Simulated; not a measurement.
Input and command of a calculation (plane waves; scalar-relativistic PAW potentials unless the input names others):

```yaml
crystal:
  lattice:
    - [3.2539353271, 0.0, 0.0]
    - [-1.6269676635, 2.8179906556, 0.0]
    - [0.0, 0.0, 8.4454688331]
  atoms:
    - { symbol: Ta, position: [0.6666666667, 0.3333333333, 0.8596043235] }
    - { symbol: Ta, position: [0.3333333333, 0.6666666667, 0.1403956765] }
    - { symbol: C, position: [0.0, 0.0, 0.0] }
    - { symbol: S, position: [0.3333333333, 0.6666666667, 0.6674190833] }
    - { symbol: S, position: [0.6666666667, 0.3333333333, 0.3325809167] }
basis:
  ecutwfc: 420
kpoints:
  mp_grid: { grid: [15, 15, 5] }
hamiltonian:
  xc: pbe
  dispersion: d3bj
  pseudopotentials: { kind: nc, accuracy: standard }
scf:
  occupations: { method: gaussian, width: 0.1 }
output:
  forces: true
  eigenvalues: true
  stress: true
```

```bash
dft run input.yaml --threads 2 --pin off --max-ram 5120MiB --backend cpu --events-out ev --progress --plain --runs-dir out
```

Abridged log:
```
Warning: basis.ecutwfc = 420 eV is below the records' recommended 1115.666836 eV, and the density's cutoff is lower with it unless basis.ecutrho_ratio is high enough to keep the records' density cutoff: compare with a run at a higher cutoff
Basis set: ecut = 420 eV, 1553 PW (Γ), exchange–correlation on 48×48×120 points (8 copies of the dense FFT grid, shifted against one another)
Bands: 26, of which v1, the nominal top of the filled ones, is band 21 counted from 1 (20 counted from 0)
Symmetry: 12 space group operations
k-points: 119 of 1125
SCF iter   1: F=—  HF=-4318.054958 eV  |F-HF|=—  |Δ(HF+E_count)|=         —  Δρ=1.14e-1  dr2=8.85e1  ethr=3.10e-3  ⟨swp⟩=7.2  Hψ=15908  notcnv=0
SCF iter   2: F=—  HF=-4311.737841 eV  |F-HF|=—  |Δ(HF+E_count)|=    6.32e0  Δρ=4.57e-2  dr2=1.74e1  ethr=3.10e-3  ⟨swp⟩=3.4  Hψ=6697  notcnv=0  defer=50
SCF iter   3: F=—  HF=-4309.949192 eV  |F-HF|=—  |Δ(HF+E_count)|=    1.79e0  Δρ=2.21e-2  dr2=3.55e0  ethr=3.10e-3  ⟨swp⟩=3.1  Hψ=6022  notcnv=0  defer=74
SCF iter   4: F=—  HF=-4309.375110 eV  |F-HF|=—  |Δ(HF+E_count)|=   5.74e-1  Δρ=9.32e-3  dr2=1.35e-1  ethr=3.10e-3  ⟨swp⟩=3.2  Hψ=6042  notcnv=0  defer=73
SCF iter   5: F=—  HF=-4309.368920 eV  |F-HF|=—  |Δ(HF+E_count)|=   6.19e-3  Δρ=4.26e-3  dr2=2.62e-2  ethr=3.22e-4  ⟨swp⟩=2.1  Hψ=4834  notcnv=0  defer=73
SCF iter   6: F=—  HF=-4309.373500 eV  |F-HF|=—  |Δ(HF+E_count)|=   4.58e-3  Δρ=1.09e-3  dr2=2.46e-3  ethr=6.24e-5  ⟨swp⟩=2.0  Hψ=4343  notcnv=0  defer=73
SCF iter   7: F=—  HF=-4309.374829 eV  |F-HF|=—  |Δ(HF+E_count)|=   1.33e-3  Δρ=2.84e-4  dr2=8.52e-5  ethr=5.86e-6  ⟨swp⟩=2.0  Hψ=4550  notcnv=0  defer=73
SCF iter   8: F=—  HF=-4309.374912 eV  |F-HF|=—  |Δ(HF+E_count)|=   8.31e-5  Δρ=7.62e-5  dr2=1.20e-5  ethr=2.03e-7  ⟨swp⟩=2.0  Hψ=4781  notcnv=0  defer=73
SCF iter   9: F=—  HF=-4309.374916 eV  |F-HF|=—  |Δ(HF+E_count)|=   4.30e-6  Δρ=1.30e-5  dr2=1.53e-7  ethr=2.85e-8  ⟨swp⟩=2.0  Hψ=4398  notcnv=0  defer=73
SCF iter  10: F=-4309.374916 eV  HF=-4309.374916 eV  |F-HF|=6.23e-10  |Δ(HF+E_count)|=   1.26e-7  Δρ=3.92e-6  dr2=2.18e-8  ethr=2.38e-10  ⟨swp⟩=11.4  Hψ=18656  notcnv=0
SCF 1 converged in 10 iterations: F = -4309.374916 eV  dr2 = 2.18e-8
SCF converged after 10 iterations
Free energy (F): -4309.374916 eV
Harris-Foulkes:  -4309.374916 eV  (|F-HF|=6.23e-10)
Internal energy: -4309.366260 eV  (E = F + TS)
E sigma→0 (E₀):  -4309.370588 eV
Entropy (-TS):   -0.008657 eV (-1.731 meV/atom)
Fermi energy:    13.440193 eV
  E_disp       = -2.160631  (pairwise vdW)
--- Forces (eV/Å), atoms counted from 1 ---
  atom   1  Ta     0.00000000     0.00000000    -0.15618966
  atom   2  Ta     0.00000000     0.00000000     0.15618966
  atom   3  C      0.00000000     0.00000000     0.00000000
  atom   4  S      0.00000000     0.00000000    -0.02780283
  atom   5  S      0.00000000     0.00000000     0.02780283
--- Stress (GPa, compression-positive) ---
        1.371158       0.000000       0.000000
        0.000000       1.371158       0.000000
        0.000000       0.000000       1.241511
  P = ⅓ Tr σ = 1.3279 GPa (13.279 kbar)
```

Apart from outputs, empty bands and the relaxation, which only the reference makes, the input differs from a reference run on usual settings in hamiltonian.pseudopotentials: not typed → {"kind": "nc", "accuracy": "standard"}; kpoints.mp_grid.grid: [12, 12, 4] → [15, 15, 5]. The reference, at the same geometry, ended its own course with pressure -0.05 GPa, largest force 0.005 eV/Å, no gap on the mesh. This run converged in 10 SCF iterations with a total energy on another zero, pressure 1.33 GPa, largest force 0.156 eV/Å, no gap on the mesh. Its cutoff is looser than usual. The Hamiltonian differs as well, so the change in the result can't be put down to that alone.

The run took 4.9 s on 2 threads of Intel(R) Xeon(R) Platinum 8488C (Sapphire Rapids) (shared host), peak memory 0.44 GiB.